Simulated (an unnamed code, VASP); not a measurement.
# RbH in VASP and in the unnamed code

```
CELL_PARAMETERS angstrom
0.00000 3.02219 3.02219
3.02219 0.00000 3.02219
3.02219 3.02219 0.00000
ATOMIC_POSITIONS crystal
Rb 0.00000 0.00000 0.00000
H 0.50000 0.50000 0.50000
```

Alike in both runs: task relaxation of cell and atoms; functional PBE; dispersion D3(BJ); k mesh 8 × 8 × 8; occupations gaussian, width 0.02 eV; no spin polarisation.

```csv
,VASP,unnamed code
version,VASP 6.6.1,unnamed code
potentials or method,"VASP PAW PBE potentials, release 64 (Rb_sv, H)","scalar-relativistic, plane waves, PAW"
plane-wave cutoff (eV),600,420
valence electrons in the cell,10,10
```

VASP gave:

* gap on the k mesh at the Fermi level, each at its own relaxed structure (eV): 2.89
* relaxed volume (Å³/atom): 26.21
* relaxed cell length with the largest relative difference (Å): 4.201
* energy change over the relaxation (meV/atom): -3

Task: Which values does the unnamed code return?

Result: gap on the k mesh at the Fermi level, each at its own relaxed structure (eV): 2.89; relaxed volume (Å³/atom): 26.15; relaxed cell length with the largest relative difference (Å): 4.198; energy change over the relaxation (meV/atom): -3.

A k mesh can miss the band edges.
